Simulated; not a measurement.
# ZnS with oxygen replacing S: field gradients at two levels of theory

Cell: a supercell of ZnS (space group P6_3mc) built from a structure deposited in the COD, with the ions relaxed around the defect (PBE).

Space group P3m1 (No. 156); a = 7.6240, c = 18.6900 Å, γ = 120.00°.

| site | Wyckoff | site symmetry | x | y | z |
| --- | --- | --- | --- | --- | --- |
| Zn1 | 3d | .m. | 0.6674 | 0.8337 | 0.0001 |
| Zn2 | 1c | 3m. | 0.6667 | 0.3333 | 0.0033 |
| Zn5 | 3d | .m. | 0.6975 | 0.8488 | 0.4950 |
| Zn6 | 1c | 3m. | 0.6667 | 0.3333 | 0.4969 |
| Zn9 | 3d | .m. | 0.8351 | 0.1649 | 0.1702 |
| Zn12 | 1b | 3m. | 0.3333 | 0.6667 | 0.1672 |
| Zn13 | 1a | 3m. | 0.0000 | 0.0000 | 0.6682 |
| Zn14 | 3d | .m. | 0.0009 | 0.5005 | 0.6629 |
| Zn17 | 1a | 3m. | 0.0000 | 0.0000 | 0.3493 |
| Zn18 | 3d | .m. | 0.9993 | 0.4997 | 0.3339 |
| Zn21 | 3d | .m. | 0.8320 | 0.1680 | 0.8325 |
| Zn24 | 1b | 3m. | 0.3333 | 0.6667 | 0.8323 |
| S25 | 3d | .m. | 0.6674 | 0.8337 | 0.1258 |
| S26 | 1c | 3m. | 0.6667 | 0.3333 | 0.1295 |
| S29 | 3d | .m. | 0.6721 | 0.8360 | 0.6211 |
| S30 | 1c | 3m. | 0.6667 | 0.3333 | 0.6227 |
| S33 | 3d | .m. | 0.8370 | 0.1630 | 0.2961 |
| S36 | 1b | 3m. | 0.3333 | 0.6667 | 0.2918 |
| S37 | 1a | 3m. | 0.0000 | 0.0000 | 0.7925 |
| S38 | 3d | .m. | 0.0008 | 0.5004 | 0.7889 |
| O | 1a | 3m. | 0.0000 | 0.0000 | 0.4593 |
| S42 | 3d | .m. | 0.0026 | 0.5013 | 0.4583 |
| S45 | 3d | .m. | 0.8324 | 0.1676 | 0.9582 |
| S48 | 1b | 3m. | 0.3333 | 0.6667 | 0.9577 |

One atom of each set is listed.

First run. Level of theory: DFT, PBE, plane waves and PAW, scalar-relativistic, 420 eV cutoff, Γ-centred 3×3×1 k-points, Fermi–Dirac smearing 0.01 eV.

| site | V_zz (10²¹ V/m²) | η |
| --- | --- | --- |
| Zn5 | 1.12 | 0.36 |
| Zn6 | 0.50 | 0.00 |
| Zn9 | -0.36 | 0.64 |
| Zn13 | -0.64 | 0.00 |
| Zn17 | -1.63 | 0.00 |
| S26 | 0.67 | 0.00 |
| S30 | -0.34 | 0.00 |
| S33 | 1.66 | 0.69 |
| S36 | <0.005 | – |
| S38 | 0.53 | 0.06 |
| O | -0.72 | 0.00 |
| S42 | 3.24 | 0.54 |
| S45 | 0.48 | 0.12 |
| S48 | 0.40 | 0.00 |

Second run. The same atoms and settings, except that the functional is r2SCAN and the cutoff is 500 eV.

**Question.** What does the second run give?

**Answer.** 

| site | V_zz | η | change of V_zz |
| --- | --- | --- | --- |
| Zn5 | 1.13 | 0.33 | +0.01 |
| Zn6 | 0.53 | 0.00 | +0.03 |
| Zn9 | -0.36 | 0.62 | 0.00 |
| Zn13 | -0.66 | 0.00 | -0.02 |
| Zn17 | -1.62 | 0.00 | +0.01 |
| S26 | 0.68 | 0.00 | +0.01 |
| S30 | -0.29 | 0.00 | +0.05 |
| S33 | 1.62 | 0.69 | -0.04 |
| S36 | -0.021 | 0.00 | -0.02 |
| S38 | 0.51 | 0.04 | -0.02 |
| O | -0.74 | 0.00 | -0.02 |
| S42 | 3.18 | 0.54 | -0.06 |
| S45 | 0.45 | 0.13 | -0.03 |
| S48 | 0.38 | 0.00 | -0.02 |

The largest change of V_zz is on S42, from 3.24 to 3.18. In per cent, |V_zz| changes by -1 to +4 on Zn, -4 to +3 on S, +3 on O (all sites that start above 0.5). The table leaves out 10 of the 24 sites, with |V_zz| up to 1.56; their tensors move by 0.03 at most along any direction. The statements above cover all sites.

The defect repeats with the cell of 48 atoms, so it feels its images: sites between two images don't show the values beside a lone defect, and zeros or small values of η there can come from the images' arrangement. S and Zn carry a gradient in the pure host already, so the values there aren't the defect's effect alone. The relaxation keeps the site symmetry 3m of the start, so the impurity can move only along its axis; a start off the site could end lower.
For the second run: With these PAW files V_zz is typically within 2 to 3 % of all-electron values, but misses above 10 % occur on Zn.

Cost: of two timed runs behind this (inputs of 48 atoms), the shorter took 93 s of wall time and the longer 2.6 min, on 4 threads of Arm Neoverse V1. Launch command: `dft run input.yaml --threads 4 --pin off --max-ram 8192MiB --backend cpu --events-out ev --progress --plain --runs-dir out`. The machines were shared, and the program was a development build.
